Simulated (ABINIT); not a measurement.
# Li2O in ABINIT: the effect of functional

The system is Li2O.

```
O Li
1.0
     0.00000    2.32685    2.32685
     2.32685    0.00000    2.32685
     2.32685    2.32685    0.00000
O Li
1 2
Cartesian
  0.0000 0.0000 0.0000
  1.1634 1.1634 1.1634
  3.4903 3.4903 3.4903
```

The cell comes from a database or a generator and needn't be the stable form of this composition.

Alike in all runs:

- Program: ABINIT 10.8.3 (patched build)
- Task: single point
- Potentials or basis: JTH PAW PBE v2.0
- Cutoff: 762 eV
- k mesh: 10 × 10 × 10
- Occupations: fermi-dirac, width 0.05 eV
- Spin: no spin polarisation

Q: One run gave: gap on the mesh 5.60 eV; pressure -4.7 GPa. Which functional did it use?
A. PBE
B. PW91
C. PBEsol
D. SCAN
E. BLYP

A: D.

| functional | gap on the mesh (eV) | pressure (GPa) |
| --- | --- | --- |
| PBE | 4.93 | -1.5 |
| LDA | 4.76 | -7.9 |
| PBEsol | 4.78 | -3.7 |
| RPBE | 5.07 | 1.9 |
| BLYP | 5.26 | -0.6 |
| AM05 | 4.86 | -2.8 |
| r2SCAN | 5.65 | -4.1 |
| SCAN | 5.60 | -4.7 |
| revPBE | 5.04 | 1.3 |
| PW91 | 4.97 | -1.8 |
| WC | 4.80 | -3.5 |

Caveats: the PAW data sets were made with another functional, which shifts forces and pressure a little (some runs).

A k mesh can miss the band edges.

Timing: 11 timed runs behind this (inputs of 3 atoms) needed 14 to 50 s of wall time each (median 18 s), on one thread of Arm Neoverse V2. For example: LDA single point, 14 s; PBE single point, 16 s; WC single point, 18 s; AM05 single point, 20 s; PW91 single point, 22 s; SCAN single point, 50 s. Each time covers all that its run computed. The hosts were shared, so the times are rough.
